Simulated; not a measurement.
Run this with the program, Python API and show what comes out.

Script `walk.py`:
```python
"""Move one atom of ScRh3C step by step, each SCF seeded by the last."""

import warnings

import dft as az
import numpy as np

warnings.simplefilter("ignore", az.DeckWarning)

lattice = az.Lattice.of(
    [4.07473, 0.0, 0.0],
    [0.0, 4.07473, 0.0],
    [0.0, 0.0, 4.07473],
)
sites = [
    ("Sc", [0.0, 0.0, 0.0]),
    ("Rh", [0.0, 0.5, 0.5]),
    ("Rh", [0.5, 0.0, 0.5]),
    ("Rh", [0.5, 0.5, 0.0]),
    ("C", [0.5, 0.5, 0.5]),
]
scrh3c = az.Crystal(lattice=lattice)
for symbol, position in sites:
    scrh3c = scrh3c.atom(symbol, position)

start = np.array(scrh3c.resolved().sites[2].position)
previous, rows = None, []
for step in range(6):
    target = start + step * 0.005 * np.eye(3)[2]
    job = (
        scrh3c.move(2, to=target).calculation()
        .functional("pbe", dispersion="d3bj")
        .kpoints(5)
        .occupations("fermi_dirac", width=0.1)
        .forces()
    )
    session = job.session()
    if previous is not None:
        session.seed_next_step(previous)
    previous = session.plan(retain="density").execute()
    data = previous.report
    rows.append((step, data["lagrangian_ev"], float(np.linalg.norm(data["forces_ev_ang"][2])), data["n_iterations"], data["n_symmetry_ops"]))
rows = [(row[0], 1000 * (row[1] - rows[0][1]), *row[2:]) for row in rows]
lines = [",".join(["step", "dE meV", "force on it eV/A", "iterations", "operations"])] + [",".join(f"{v:.4f}" if isinstance(v, float) else str(v) for v in row) for row in rows]
print("\n".join(lines))
with open("walk.csv", "w") as handle:
    handle.write("\n".join(lines) + "\n")
```

Running `python walk.py` prints:
```text
step,dE meV,force on it eV/A,iterations,operations
0,0.0000,0.0000,6,48
1,1.1148,0.1096,6,4
2,4.4729,0.2205,6,4
3,10.1153,0.3340,6,4
4,18.1092,0.4515,6,4
5,28.5466,0.5741,6,4
```

Dispersion corrections can be off by several per cent in the lattices of metals, and by several GPa in the pressure at a fixed cell. The structure comes from a database of computed cells and needn't be a stable or known phase. The first step keeps the crystal's symmetry; the moved atom lowers it. Hardware and time: 39 s on 1 thread of Intel(R) Xeon(R) Platinum 8259CL CPU @ 2.50GHz (Skylake/Cascade Lake), on a shared host, peak memory 0.45 GiB.

(Lines on the test bed's own set-up are left out of the output.)
